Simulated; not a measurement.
## Calculated electric field gradients for SnH₄Cl₂O₂

The cell is a computed structure from the Materials Project (it need not be an observed phase).

```
CELL_PARAMETERS angstrom
9.24929 0.00000 0.00000
0.00000 7.22347 0.00000
-3.69050 0.00000 8.20685
ATOMIC_POSITIONS crystal
Sn 0.62009 0.24476 0.96543
Sn 0.37991 0.74476 0.53457
Sn 0.37991 0.75524 0.03457
Sn 0.62009 0.25524 0.46543
H 0.89840 0.46980 0.09436
H 0.10160 0.96980 0.40564
H 0.10160 0.53020 0.90564
H 0.89840 0.03020 0.59436
H 0.95030 0.29931 0.01479
H 0.04970 0.79931 0.48521
H 0.04970 0.70069 0.98521
H 0.95030 0.20069 0.51479
H 0.00949 0.24868 0.79477
H 0.99051 0.74868 0.70523
H 0.99051 0.75132 0.20523
H 0.00949 0.25132 0.29477
H 0.15637 0.20872 0.96197
H 0.84363 0.70872 0.53803
H 0.84363 0.79128 0.03803
H 0.15637 0.29128 0.46197
Cl 0.71718 0.00840 0.81562
Cl 0.28282 0.50840 0.68438
Cl 0.28282 0.99160 0.18438
Cl 0.71718 0.49160 0.31562
Cl 0.69240 0.99795 0.19631
Cl 0.30760 0.49795 0.30369
Cl 0.30760 0.00205 0.80370
Cl 0.69240 0.50205 0.69630
O 0.89355 0.33080 0.08623
O 0.10645 0.83080 0.41377
O 0.10645 0.66920 0.91377
O 0.89355 0.16920 0.58623
O 0.06765 0.29572 0.90766
O 0.93235 0.79572 0.59234
O 0.93235 0.70428 0.09234
O 0.06765 0.20428 0.40766
```

Sites (sets of like atoms) are named by element and the number of their first atom in this list.

All values are calculated (DFT, r2SCAN, plane waves and PAW, scalar-relativistic, 500 eV cutoff, Γ-centred 3×3×3 k-points, Fermi–Dirac smearing 0.02 eV), not measured.

Conventions: |V_zz| ≥ |V_yy| ≥ |V_xx|, η = (V_xx − V_yy)/V_zz, C_Q = eQV_zz/h. ν_Q = 3|C_Q|/[2I(2I − 1)].

²H: I = 1, Q = 2.858 mb; ³⁵Cl: I = 3/2, Q = -81.12 mb; O-17: I = 5/2, Q = -25.58 mb. Nuclear quadrupole moments: year-2017 set (Pyykkö).

Problem. Which values are expected at the nuclei?

Solution. 

```tsv
site	atoms (order as listed)	first shell	C_Q (MHz)	η	ν_Q (MHz)
H5	5, 6, 7, 8	1 O at 1.01 Å; also 1 O at 1.72 Å	0.181	0.10	0.272
H9	9, 10, 11, 12	1 O at 1.01 Å; also 1 O at 1.72 Å	0.178	0.10	0.267
H13	13, 14, 15, 16	1 O at 0.99 Å; also 1 O at 1.83 Å	0.211	0.13	0.317
H17	17, 18, 19, 20	1 O at 0.99 Å	0.239	0.11	0.359
Cl21	21, 22, 23, 24	1 Sn at 2.56 Å; also 1 H at 2.43 Å	-21.2	0.37	10.6
Cl25	25, 26, 27, 28	1 Sn at 2.61 Å; also 2 Sn at 3.18–3.33 Å	-16.3	0.23	8.16
O29	29, 30, 31, 32	2 H at 1.01 Å, angle 105°; also 1 H at 1.83 Å, 1 Sn at 2.39 Å	6.41	0.87	0.962
O33	33, 34, 35, 36	2 H at 0.99 Å, angle 106°; also 2 H at 1.72 Å	8.21	0.84	1.23
```

At H5, H9, H13 and H17 V_zz points along its bond to O (within 3°) in each case. At Cl21 and Cl25 V_zz points along its bond to Sn (within 2°) in each case.

Sn has no stable isotope with a ground-state quadrupole moment in the table, so these sites are left out.

The largest force is 0.8 eV/Å, so the atoms aren't at the calculated equilibrium and relaxing them would move these values. Without spin–orbit coupling (the program notes it for Sn) the gradients can shift by some per cent, and by up to a factor of two, as the program warns. The lattice is static: at room temperature water may turn and average the couplings of its hydrogen.

Hardware: 1 thread of Arm Neoverse V2 (aarch64; 8 cores open to the job, memory cap 2.5 GiB, no GPU), a shared host with a load of 0.7 a core. Wall time 2.6 min, CPU time 2.6 min, peak memory 2.2 GiB.
